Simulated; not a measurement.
## Na₂TiSi₄O₁₁: Electric field gradients

The cell is a COD entry, its atoms then relaxed with PBE in this cell.

Space group I4/m (No. 87); a = 10.7269, c = 7.9476 Å.

```csv
site,Wyckoff,site symmetry,x,y,z
Na,8h,m..,0.1832,0.8680,0.5000
Ti,4e,4..,0.0000,0.0000,0.7592
Si,16i,1,0.0142,0.6915,0.8096
O15,2a,4/m..,0.0000,0.0000,0.0000
O16,2b,4/m..,0.0000,0.0000,0.5000
O17,8h,m..,0.4566,0.1950,0.5000
O21,16i,1,0.0566,0.8236,0.7365
O29,16i,1,0.1344,0.5957,0.8130
```

One atom of each set is listed; the run and its k-mesh use a cell of 36 atoms with edges of 8.56, 8.56, 8.56 Å.

Computed with an electronic-structure code: DFT, PBE, plane waves and PAW, scalar-relativistic, 420 eV cutoff, Γ-centred 4×4×4 k-points, Fermi–Dirac smearing 0.02 eV.

V_zz is the principal component of the electric field gradient with the largest magnitude, η = (V_xx − V_yy)/V_zz and C_Q = eQV_zz/h.

²³Na: I = 3/2, Q = 104.0 mb; ⁴⁷Ti: I = 5/2, Q = 302.0 mb; ¹⁷O: I = 5/2, Q = -25.58 mb. Nuclear quadrupole moments: year-2017 set (Pyykkö).

(1) What field gradients does the calculation give at each kind of site?

Answers

(1) 

```csv
site,atoms,first shell,V_zz (10²¹ V/m²),η,C_Q (MHz)
Na,4,7 O at 2.37–2.76 Å,1.27,0.14,3.18
Ti,2,6 O at 1.91–2.06 Å,-3.27,0.00,-23.9
Si,8,4 O at 1.60–1.65 Å,-2.76,0.31,–
O15,1,"2 Ti at 1.91 Å, angle 180°",1.01,0.00,-0.627
O16,1,"2 Ti at 2.06 Å, 4 Na at 2.42 Å",3.85,0.00,-2.38
O17,4,"2 Si at 1.63 Å, angle 135°",8.46,0.46,-5.24
O21,8,"1 Si at 1.60 Å, 1 Ti at 2.00 Å, angle 136°; also 2 Na at 2.37–2.76 Å",5.66,0.25,-3.50
O29,8,"2 Si at 1.65 Å, angle 137°; also 1 Na at 2.49 Å",8.63,0.41,-5.34
```

An axis of threefold or higher order runs through Ti, O15 and O16, so V_zz lies along it and η is zero. At O17 and O29 V_zz runs parallel to the line that joins its two neighbours (within 1°) in each case. At O21 V_zz points along the shorter of its two bonds, to Si (within 11°).

Si has no stable isotope with a ground-state quadrupole moment in the table, so no C_Q is given.

The relaxation (7 steps) took 5.2 min of wall time (5.2 min of CPU time) and 1.4 GiB at its peak, on 1 thread of Intel Xeon 6975P-C (Granite Rapids) (x86_64; 16 cores open to the job, memory cap 3.0 GiB, no GPU), a shared host with a load of 0.4 a core.
